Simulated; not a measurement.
# Troubleshooting: Ni

Ni is taken as an experimental structure (space group Fm-3m), 1 atom in the cell. The computed pressure is over 10 GPa in size, so the cell is far from the computed equilibrium volume. Source: COD entry 2102290, which need not be the ambient phase.

All numbers below come from an electronic-structure code, DFT, LDA, PAW, plane waves, scalar-relativistic.

```yaml
crystal:
  lattice:
    - [0.0, 1.7728, 1.7728]
    - [1.7728, 0.0, 1.7728]
    - [1.7728, 1.7728, 0.0]
  atoms:
    - { symbol: Ni, position: [0.0, 0.0, 0.0], spin: 2.0 }
magnetization:
  spin_polarized: true
hamiltonian:
  xc: lda
  pseudopotentials: { kind: paw }
basis:
  ecutwfc: 420
kpoints:
  mp_grid: { grid: [13, 13, 13] }
scf:
  occupations: { method: fermi_dirac, width: 0.05 }
  lower_state_search: "off"
  algorithm: density_mixing
  max_iter: 50
  mixing: { algorithm: anderson, ndim: 1, beta: 0.5, preconditioner: none }
output:
  forces: true
  stress: true
```

The starting density is a sum of atomic densities.

A small moment in a metal is sensitive to the mesh and the smearing. With one magnetic atom in the cell its copies can only be parallel; orders in a larger cell may lie lower. Only one magnetic start was run, with no search, so the state need not be the lowest.

Command:
```sh
dft run input.yaml --threads 2 --pin off --max-ram 5120MiB --backend cpu --events-out ev --progress --plain --runs-dir out
```

Time: 8.9 s on 2 threads of Arm Neoverse V1 (shared host), peak memory 0.23 GiB.

```
SCF iter   1: F=—  HF=-5773.037112 eV  |F-HF|=—  |Δ(HF+E_count)|=         —  Δρ=1.23e-1 (↑1.23e-1 ↓1.17e-1)  dr2=8.30e-3  dr2_m=1.46e0  M=0.951 μB ∫|m|=1.038 μB  β_m=0.95  ethr=4.39e-5  ⟨swp⟩=1.0  Hψ=15922  notcnv=0
Mixer restart at iter 1: flushing history
spin-set hold released at iteration 1 (the charge has settled, or the pull on large starting moments outlasts its swing): the magnetisation degrees of freedom join the quasi-Newton model from the next iteration; the mixer history was flushed
SCF iter   2: F=—  HF=-5773.131720 eV  |F-HF|=—  |Δ(HF+E_count)|=   9.46e-2  Δρ=4.31e-2 (↑1.32e-2 ↓4.31e-2)  dr2=7.06e-2  dr2_m=7.32e-2  M=0.789 μB ∫|m|=0.919 μB  β_m=2.00  ethr=4.39e-5  ⟨swp⟩=2.1  Hψ=4714  notcnv=0
SCF iter   3: F=—  HF=-5773.124782 eV  |F-HF|=—  |Δ(HF+E_count)|=   6.94e-3  Δρ=3.09e-2 (↑7.70e-3 ↓3.09e-2)  dr2=6.49e-2  dr2_m=2.29e-2  M=0.714 μB ∫|m|=0.855 μB  β_m=2.00  ethr=4.39e-5  ⟨swp⟩=2.6  Hψ=5435  notcnv=0  defer=1
SCF iter   4: F=—  HF=-5773.321869 eV  |F-HF|=—  |Δ(HF+E_count)|=   1.97e-1  Δρ=5.84e-2 (↑9.62e-3 ↓5.84e-2)  dr2=2.01e-1  dr2_m=9.50e-2  M=0.641 μB ∫|m|=0.751 μB  β_m=2.00  ethr=4.39e-5  ⟨swp⟩=2.9  Hψ=5797  notcnv=0  defer=63
SCF iter   5: F=—  HF=-5773.282121 eV  |F-HF|=—  |Δ(HF+E_count)|=   3.97e-2  Δρ=6.97e-2 (↑1.40e-2 ↓6.97e-2)  dr2=3.65e-1  dr2_m=1.03e-1  M=0.660 μB ∫|m|=0.760 μB  β_m=0.93  ethr=4.39e-5  ⟨swp⟩=3.4  Hψ=6536  notcnv=0  defer=65
[... 38 iterations left out ...]
SCF iter  44: F=—  HF=-5819.550183 eV  |F-HF|=—  |Δ(HF+E_count)|=    9.22e0  Δρ=7.66e-1 (↑7.66e-1 ↓7.66e-1)  dr2=1.38e2  dr2_m=5.48e-9  M=0.000 μB ∫|m|=0.000 μB  β_m=0.50  ethr=4.39e-5  ⟨swp⟩=5.5  Hψ=11439  notcnv=0  defer=15
SCF iter  45: F=—  HF=-5810.331401 eV  |F-HF|=—  |Δ(HF+E_count)|=    9.22e0  Δρ=7.66e-1 (↑7.66e-1 ↓7.66e-1)  dr2=1.38e2  dr2_m=2.99e-10  M=0.000 μB ∫|m|=0.000 μB  β_m=2.00  ethr=4.39e-5  ⟨swp⟩=6.7  Hψ=12458  notcnv=0  defer=169
SCF iter  46: F=—  HF=-5819.549723 eV  |F-HF|=—  |Δ(HF+E_count)|=    9.22e0  Δρ=7.66e-1 (↑7.66e-1 ↓7.66e-1)  dr2=1.38e2  dr2_m=5.04e-9  M=0.000 μB ∫|m|=0.000 μB  β_m=0.50  ethr=4.39e-5  ⟨swp⟩=5.5  Hψ=11430  notcnv=0  defer=16
SCF iter  47: F=—  HF=-5810.331515 eV  |F-HF|=—  |Δ(HF+E_count)|=    9.22e0  Δρ=7.66e-1 (↑7.66e-1 ↓7.66e-1)  dr2=1.38e2  dr2_m=2.19e-10  M=0.000 μB ∫|m|=0.000 μB  β_m=0.61  ethr=4.39e-5  ⟨swp⟩=6.8  Hψ=12478  notcnv=0  defer=169
SCF iter  48: F=—  HF=-5819.549667 eV  |F-HF|=—  |Δ(HF+E_count)|=    9.22e0  Δρ=7.66e-1 (↑7.66e-1 ↓7.66e-1)  dr2=1.38e2  dr2_m=2.10e-9  M=0.000 μB ∫|m|=0.000 μB  β_m=0.50  ethr=4.39e-5  ⟨swp⟩=1.1  Hψ=14475  notcnv=0
SCF iter  49: F=—  HF=-5810.332232 eV  |F-HF|=—  |Δ(HF+E_count)|=    9.22e0  Δρ=7.66e-1 (↑7.66e-1 ↓7.66e-1)  dr2=1.38e2  dr2_m=2.89e-10  M=-0.000 μB ∫|m|=0.000 μB  β_m=0.50  ethr=4.39e-5  ⟨swp⟩=9.0  Hψ=30939  notcnv=0
SCF iter  50: F=—  HF=-5819.565401 eV  |F-HF|=—  |Δ(HF+E_count)|=    9.23e0  Δρ=7.66e-1 (↑7.66e-1 ↓7.66e-1)  dr2=1.38e2  dr2_m=1.91e-10  M=0.000 μB ∫|m|=0.000 μB  β_m=0.50  ethr=4.39e-5  ⟨swp⟩=1.1  Hψ=15491  notcnv=0
did not converge after 50 iterations: dr2 = 1.38e2 (threshold 1.00e-7), under the density mixer `anderson` [...]
```

**Question.** What is going wrong, and which changes make it converge?

**Answer.** The run falls into a cycle of 2 steps and the residual stays around 1e+02 eV: the energy estimate swings by 9.2 eV, as each step overshoots and the next one undoes it. The setting at fault is “linear mixing, β 0.5, no preconditioner”: with the default settings (MSR1 mixing, preconditioner none) the same cell converges in 9 iterations, spin-polarised, site moments Ni1 0.65 μB, total 0.63 μB per cell, no gap on the k-mesh. The step is too long for the response of this metal; Kerker's filter doesn't cure it, so long-wavelength sloshing isn't the whole cause. Changes that cure it: a switch to direct minimisation allowed after 20 iterations, with a limit of 50 (26 iterations); mixing history raised to 8 (14 iterations). Makes the iteration stable but too slow for the limit: β lowered to 0.125 (not converged after 50 iterations); Kerker preconditioner added (not converged after 50 iterations).
